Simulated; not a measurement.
# MgF2: response to strain

Aim: deform MgF2 (zz strain of +1 %) and compute stress, forces and field gradients with LAPW, PAW and all-electron datasets made for the crystal.

Method: DFT PBE, scalar-relativistic.

### Step 1. The structure to begin with

It takes space group P4_2/mnm (No. 136, tetragonal). The conventional cell has a = 4.621 Å, b = 4.621 Å, c = 3.016 Å, α = 90.00°, β = 90.00°, γ = 90.00°. Around Mg (site symmetry mmm) lie 6 F at 1.98 Å. Around F (site symmetry m2m) lie 3 Mg at 1.98 Å.

As a file:

```cif
data_structure
_symmetry_space_group_name_H-M 'P4_2/mnm'
_symmetry_Int_Tables_number 136
_cell_length_a 4.6213
_cell_length_b 4.6213
_cell_length_c 3.0159
_cell_angle_alpha 90.000
_cell_angle_beta 90.000
_cell_angle_gamma 90.000
_cell_volume 64.41
loop_
_atom_site_label
_atom_site_type_symbol
_atom_site_symmetry_multiplicity
_atom_site_Wyckoff_symbol
_atom_site_fract_x
_atom_site_fract_y
_atom_site_fract_z
_atom_site_occupancy
Mg1 Mg 2 a 0.00000 0.00000 0.00000 1
F1 F 4 f 0.30280 0.30280 0.00000 1
```

The file gives the conventional cell by its symmetry; the runs use the cell typed in the input.

Atoms are numbered in the order of the input: Mg1, Mg2, F3, F4, F5, F6.

### Step 2. The deformed structure

Space group P4_2/mnm before, P4_2/mnm after.

### Step 3. All-electron LAPW

The input, input.yaml:

```yaml
crystal:
  lattice:
    - [4.6213, 0.0, 0.0]
    - [0.0, 4.6213, 0.0]
    - [0.0, 0.0, 3.046059]
  atoms:
    - { symbol: Mg, position: [0.0, 0.0, 0.0] }
    - { symbol: Mg, position: [0.5, 0.5, 0.5] }
    - { symbol: F, position: [0.3028, 0.3028, 0.0] }
    - { symbol: F, position: [0.1972, 0.8028, 0.5] }
    - { symbol: F, position: [0.6972, 0.6972, 0.0] }
    - { symbol: F, position: [0.8028, 0.1972, 0.5] }
kpoints:
  mp_grid: { grid: [5, 5, 7] }
  band_path:
    path:
      - [0.0, 0.0, 0.0]
      - [0.0, 0.5, 0.0]
      - [0.5, 0.5, 0.0]
      - [0.0, 0.0, 0.0]
      - [0.0, 0.0, 0.5]
      - [0.0, 0.5, 0.5]
      - [0.5, 0.5, 0.5]
      - [0.0, 0.0, 0.5]
      - [0.0, 0.5, 0.0]
    npoints: 5
scf:
  occupations: { method: fermi_dirac, width: 0.02 }
hamiltonian:
  xc: pbe
  pseudopotentials: { kind: all_electron, lapw: { basis_error: 0.001 } }
output:
  forces: true
  stress: true
  eigenvalues: true
```

Launch:

```console
$ dft run input.yaml --threads 2 --pin off --max-ram 6144MiB --backend cpu --events-out ev --progress --plain --runs-dir out
```

The program printed, cut to the lines that bear on the results:

```text
LAPW: plane waves up to 9.848 Å⁻¹, error target 1.0e-3 eV per atom; small_component_spin mean_spin; F in spheres of 0.976 Å, 7 of its electrons in bands, Dirac shells []; Mg in spheres of 1.002 Å, 10 of its electrons in bands, Dirac shells []
[...]
Pseudopotentials: kind: all_electron
Pseudopotential: Mg, LAPW, valence charge 10, Koelling and Harmon's equation, gaussian nucleus
Pseudopotential: F, LAPW, valence charge 7, Koelling and Harmon's equation, gaussian nucleus
Functional definition: PBE
[...]
Crystal: 6 atoms, lattice volume = 65.053 Å³
Basis set: ecut = 369.5399518229585 eV, 1049 PW (Γ), exchange–correlation at level 2
Bands: 30, of which v1, the nominal top of the filled ones, is band 24 counted from 1 (23 counted from 0)
Symmetry: 16 space group operations
Space group: P42/mnm (ITA 136), of the structure as read, at distance tolerance 4.0e-5 Å
k-points: 24 of 175
[...]
SCF iter   1: F=—  HF=-21790.427775 eV  |F-HF|=—  |Δ(HF+E_count)|=         —  Δρ=7.18e-2  dr2=3.22e0  ethr=6.72e-3  ⟨swp⟩=2.0  Hψ=4664  notcnv=0
[...]
the basis was enlarged: its passes take 724.3 KiB over the memory plan, 2 of 2 planned eigensolver slots
[...]
SCF iter   8: F=-21787.902141 eV  HF=-21787.902141 eV  |F-HF|=4.73e-10  |Δ(HF+E_count)|=   1.21e-6  Δρ=2.29e-6  dr2=4.28e-9  ethr=1.34e-9  ⟨swp⟩=3.0  Hψ=2348  notcnv=0
[...]
NSCF: frozen V_eff on 41 k-points
SCF converged after 8 iterations
Free energy (F): -21787.902141 eV
[...]
E sigma→0 (E₀):  -21787.902141 eV
Fermi energy:    5.879146 eV
[...]
--- Forces (eV/Å), atoms counted from 1 ---
  atom   1  Mg     0.00000000    -0.00000000     0.00000000
  atom   2  Mg     0.00000000     0.00000000     0.00000000
  atom   3  F     -0.01263940    -0.01263940     0.00000000
  atom   4  F      0.01263940    -0.01263940     0.00000000
  atom   5  F      0.01263940     0.01263940     0.00000000
  atom   6  F     -0.01263940     0.01263940     0.00000000
[...]
--- Stress (GPa, compression-positive) ---
        4.819250       0.000000       0.000000
        0.000000       4.819250       0.000000
        0.000000       0.000000       5.283828
  P = ⅓ Tr σ = 4.9741 GPa (49.741 kbar)
--- Band table (eV; the first three rows and the last of 24) ---
[...]
```

Run time: 12 s. Hardware: 2 threads of Intel Xeon Platinum 8488C (Sapphire Rapids), shared host; peak memory 0.44 GiB.

Result: pressure 4.97 GPa; gap 7.15 eV, direct at Γ; largest force 0.018 eV/Å.

### Step 4. PAW on the default files

The input, input.yaml:

```yaml
crystal:
  lattice:
    - [4.6213, 0.0, 0.0]
    - [0.0, 4.6213, 0.0]
    - [0.0, 0.0, 3.046059]
  atoms:
    - { symbol: Mg, position: [0.0, 0.0, 0.0] }
    - { symbol: Mg, position: [0.5, 0.5, 0.5] }
    - { symbol: F, position: [0.3028, 0.3028, 0.0] }
    - { symbol: F, position: [0.1972, 0.8028, 0.5] }
    - { symbol: F, position: [0.6972, 0.6972, 0.0] }
    - { symbol: F, position: [0.8028, 0.1972, 0.5] }
kpoints:
  mp_grid: { grid: [5, 5, 7] }
scf:
  occupations: { method: fermi_dirac, width: 0.02 }
hamiltonian:
  xc: pbe
  pseudopotentials: { kind: paw }
output:
  forces: true
  stress: true
  eigenvalues: true
  efg: { contact_densities: true }
  write_density: true
  write_potential: true
  elf: true
  volumetric_format: npy
```

Launch:

```console
$ dft run input.yaml --threads 2 --pin off --max-ram 6144MiB --backend cpu --events-out ev --progress --plain --runs-dir out
```

The program printed:

```text
Engine: dft
Pseudopotentials: kind: paw
Pseudopotential: Mg, paw, valence charge 10, recommended cutoff 420 eV (normal)
Pseudopotential: F, paw, valence charge 7, recommended cutoff 420 eV (normal)
[... 1 set-up line as earlier in the session ...]
  parameter kappa = 0.804
  parameter beta = 0.06672455060314922
  exchange = pbe_x(kappa = kappa, mu = beta*pi^2/3)
  correlation = pbe_c(beta = beta)
Crystal: 6 atoms, lattice volume = 65.053 Å³
Basis set: ecut = 420 eV, 1259 PW (Γ), exchange–correlation on 64×64×48 points (8 copies of the dense FFT grid, shifted against one another)
Bands: 30, of which v1, the nominal top of the filled ones, is band 24 counted from 1 (23 counted from 0)
[... 2 set-up lines as earlier in the session ...]
k-points: 24 of 175
Non-local potential: Mg, projectors of the file, l = 0: 3, l = 1: 2, l = 2: 1
Non-local potential: F, projectors of the file, l = 0: 2, l = 1: 2, l = 2: 1
PAW form: soft (Blöchl's): semilocal exchange-correlation on the pseudo side does not see the compensation charge
PAW one-centre angular grid: Mg, 110 points (default); XC on 64 Gauss nodes
PAW one-centre angular grid: F, 110 points (default); XC on 64 Gauss nodes
Initial density: superposition of atomic densities (neutral atoms: chi_scale 0, normalization atom), corrected by the library's trained network
Initial wavefunctions: pseudopotential atomic-orbital guess
Functional: x = pbe(κ = 0.804, μ = 0.2195149727645171), c = pbe(β = 0.06672455060314922)
SCF iter   1: F=—  HF=-7091.062944 eV  |F-HF|=—  |Δ(HF+E_count)|=         —  Δρ=6.90e-4  dr2=1.88e-4  ethr=1.77e-3  ⟨swp⟩=6.0  Hψ=3315  notcnv=0
preconditioner: auto → Resta (q_TF=auto, 2.594 Å⁻¹)  ε∞=2.7  [insulator: Δε(μ)=7.153 eV  Ē_g=19.781 eV  σ=0.020 eV  W_gap=1.00  n_scr=18 (ndim 8)  ℏωp=26.0 eV  f_vac=0.091  D(μ)=0.00/eV (n_scr^D=0)  ε∞_Penn≈2.7]
SCF iter   2: F=—  HF=-7091.062951 eV  |F-HF|=—  |Δ(HF+E_count)|=   7.12e-6  Δρ=3.93e-4  dr2=7.64e-5  ethr=3.92e-7  ⟨swp⟩=2.4  Hψ=1528  notcnv=0  defer=12
SCF iter   3: F=—  HF=-7091.063153 eV  |F-HF|=—  |Δ(HF+E_count)|=   2.02e-4  Δρ=1.95e-4  dr2=1.73e-5  ethr=1.59e-7  ⟨swp⟩=2.0  Hψ=1256  notcnv=0  defer=12
SCF iter   4: F=—  HF=-7091.063150 eV  |F-HF|=—  |Δ(HF+E_count)|=   3.83e-6  Δρ=4.47e-5  dr2=1.02e-6  ethr=3.61e-8  ⟨swp⟩=2.5  Hψ=1096  notcnv=0  defer=12
SCF iter   5: F=—  HF=-7091.063150 eV  |F-HF|=—  |Δ(HF+E_count)|=   6.50e-7  Δρ=2.54e-5  dr2=2.46e-7  ethr=2.12e-9  ⟨swp⟩=2.0  Hψ=1158  notcnv=0  defer=12
SCF iter   6: F=-7091.063151 eV  HF=-7091.063151 eV  |F-HF|=2.54e-9  |Δ(HF+E_count)|=   3.97e-7  Δρ=6.33e-6  dr2=1.18e-8  ethr=2.08e-10  ⟨swp⟩=11.5  Hψ=5080  notcnv=0
SCF 1 converged in 6 iterations: F = -7091.063151 eV  dr2 = 1.18e-8
SCF converged after 6 iterations
Free energy (F): -7091.063151 eV
Harris-Foulkes:  -7091.063151 eV  (|F-HF|=2.54e-9)
Internal energy: -7091.063151 eV  (E = F + TS)
E sigma→0 (E₀):  -7091.063151 eV
Fermi energy:    6.054676 eV
--- Per-component energies (eV) ---
  E_band       = -816.421368
  E_kinetic    = 987.848523
  E_local      = -5302.220686  (includes V_loc(G=0)·N_el)
  E_nonlocal   = 483.959441
  E_hartree    = 1911.764869
  E_xc         = -381.000140
  E_vxc        = -488.892585  (∫ρ·V_xc dr)
  E_paw        = -1387.877597  (= ΣΔE_a)
  E_vpaw       = -320.660107  (= ΣTr[D̂ρ^β])
  E_aug_tail   = 0.008338  (compensation charges beyond the density's cutoff)
  E_ewald      = -3403.545899
  E_smearing   = -0.000000  (= −TS)
  E_closure    = 0.000000  (closes the sum)
  Σ components = -7091.063151   (vs F -7091.063151, Δ=0.00e0)
--- Forces (eV/Å), atoms counted from 1 ---
  atom   1  Mg     0.00000000    -0.00000000     0.00000000
  atom   2  Mg     0.00000000     0.00000000     0.00000000
  atom   3  F     -0.01095259    -0.01095259     0.00000000
  atom   4  F      0.01095259    -0.01095259     0.00000000
  atom   5  F      0.01095259     0.01095259     0.00000000
  atom   6  F     -0.01095259     0.01095259     0.00000000
  max |Σ_I F_I| component: 6.94e-18 eV/Å
--- Stress (GPa, compression-positive) ---
        4.788548       0.000000       0.000000
        0.000000       4.788548       0.000000
        0.000000       0.000000       5.260394
  P = ⅓ Tr σ = 4.9458 GPa (49.458 kbar)
--- PAW observables at the nuclei: V_zz in 10²¹ V/m², potentials from the cell's mean, atoms counted from 1 ---
  atom   1  Mg V_zz =    +0.727941   η = 0.2070   by run symmetry: allowed
            electrostatic potential = -1100.602301 V   contact ρ = 7795.456645 e/Å³
  atom   2  Mg V_zz =    +0.727941   η = 0.2070   by run symmetry: allowed
            electrostatic potential = -1100.602301 V   contact ρ = 7795.456645 e/Å³
  atom   3  F  V_zz =    -4.894926   η = 0.3484   by run symmetry: allowed
            electrostatic potential = -736.229334 V   contact ρ = 3125.473643 e/Å³
  atom   4  F  V_zz =    -4.894926   η = 0.3484   by run symmetry: allowed
            electrostatic potential = -736.229334 V   contact ρ = 3125.473643 e/Å³
  atom   5  F  V_zz =    -4.894926   η = 0.3484   by run symmetry: allowed
            electrostatic potential = -736.229334 V   contact ρ = 3125.473643 e/Å³
  atom   6  F  V_zz =    -4.894926   η = 0.3484   by run symmetry: allowed
            electrostatic potential = -736.229334 V   contact ρ = 3125.473643 e/Å³
--- Band table (eV; the first three rows and the last of 24) ---
  k-point 0: bands = ["-68.3343", "-68.3334", "-35.1138", "-35.1138", "-35.0868", "-35.0868", "-35.0832", "-35.0795", "-18.2753", "-17.4414", "-17.4414", "-17.3770", "-1.5992", "-0.0346", "0.3848", "0.3848", "0.5837", "0.6078", "1.2543", "1.2543", "1.7537", "2.1523", "2.1523", "2.4743", "9.6341", "14.7906", "14.7906", "16.2807", "16.9713", "18.3330"]
  k-point 1: bands = ["-68.3338", "-68.3330", "-35.1114", "-35.1114", "-35.0916", "-35.0884", "-35.0866", "-35.0866", "-18.1994", "-17.4301", "-17.4301", "-17.3853", "-1.4702", "0.1030", "0.3930", "0.4466", "0.4466", "0.5356", "1.0806", "1.0806", "1.3814", "2.0847", "2.0847", "2.3751", "10.2338", "15.2448", "15.2448", "16.5283", "17.0114", "18.2580"]
  k-point 2: bands = ["-68.3327", "-68.3321", "-35.1103", "-35.1082", "-35.1058", "-35.1058", "-35.0865", "-35.0865", "-18.0011", "-17.4302", "-17.4045", "-17.4045", "-1.1290", "0.0349", "0.2615", "0.4857", "0.4893", "0.4893", "0.6715", "0.8474", "0.8474", "1.8970", "1.8970", "2.0766", "11.6842", "16.3221", "16.3221", "16.4569", "17.1755", "18.2017"]
  k-point 23: bands = ["-68.3317", "-68.3316", "-35.1252", "-35.1247", "-35.1010", "-35.1008", "-35.0871", "-35.0866", "-17.6174", "-17.5919", "-17.4310", "-17.4237", "-1.2044", "-1.1467", "-0.4572", "-0.4486", "0.6787", "0.9791", "1.0648", "1.2878", "1.7745", "1.8318", "1.9405", "1.9763", "14.9864", "15.7959", "15.8037", "16.2275", "17.3435", "17.4297"]
```

Run time: 1.8 s. Hardware: 2 threads of Intel Xeon Platinum 8488C (Sapphire Rapids), shared host; peak memory 0.41 GiB.

Result: pressure 4.95 GPa; gap on the k mesh 7.16 eV (an odd mesh misses the zone boundary); largest force 0.015 eV/Å; Vzz Mg1 0.73 (η = 0.21), F3 -4.89 (η = 0.35) (10²¹ V/m²).

Density in a lattice plane of the grid's cell (edges 4.62 and 4.62 Å, at 0.000 of the third edge), which holds Mg and F.

Ten even steps from ' ' (0.02 e/Å³) to '@' (31.44 e/Å³):
```
**++::                                      ::++
::..                                          ..
                                                
                                ......          
                              ..----::..        
                              ::--==--..        
                              ..----::..        
                                ......          
                                                
                                                
                                                
            ......                              
          ..::----..                            
          ..--==--::                            
          ..::----..                            
            ......                              
                                                
::..                                          ..
**++::                                      ::++
@@##--                                      --##
```
Columns run along the first of these edges and rows up along the second, over one cell in 24 and 20 even steps from the bottom left corner. Atoms in the plane (fractional): Mg at (0.00, 0.00), F at (0.30, 0.30), F at (0.70, 0.70).

ELF in the same plane.

Values, 12 rows by 12 columns:
```
0.40 0.42 0.04 0.01 0.01 0.01 0.06 0.34 0.50 0.38 0.04 0.38
0.12 0.04 0.02 0.02 0.01 0.02 0.36 0.73 0.81 0.81 0.52 0.04
0.03 0.01 0.02 0.02 0.01 0.06 0.59 0.82 0.66 0.72 0.81 0.38
0.04 0.01 0.01 0.01 0.01 0.07 0.59 0.80 0.54 0.66 0.81 0.50
0.02 0.01 0.02 0.06 0.07 0.04 0.26 0.75 0.80 0.82 0.73 0.34
0.01 0.06 0.36 0.59 0.59 0.26 0.05 0.26 0.59 0.59 0.36 0.06
0.02 0.34 0.73 0.82 0.80 0.75 0.26 0.04 0.07 0.06 0.02 0.01
0.04 0.50 0.81 0.66 0.54 0.80 0.59 0.07 0.01 0.01 0.01 0.01
0.03 0.38 0.81 0.72 0.66 0.82 0.59 0.06 0.01 0.02 0.02 0.01
0.12 0.04 0.52 0.81 0.81 0.73 0.36 0.02 0.01 0.02 0.02 0.04
0.40 0.38 0.04 0.38 0.50 0.34 0.06 0.01 0.01 0.01 0.04 0.42
0.17 0.40 0.12 0.03 0.04 0.02 0.01 0.02 0.04 0.03 0.12 0.40
```
Columns run along the first of these edges and rows up along the second, over one cell in 12 and 12 even steps from the bottom left corner. Atoms in the plane (fractional): Mg at (0.00, 0.00), F at (0.30, 0.30), F at (0.70, 0.70).

Both are smooth fields of the valence electrons: close to the nuclei they are not physical.

Outside the cores ELF peaks at 0.82 in the shell around F, 0.6 Å from F.

(Continued in part 2 of 2.)
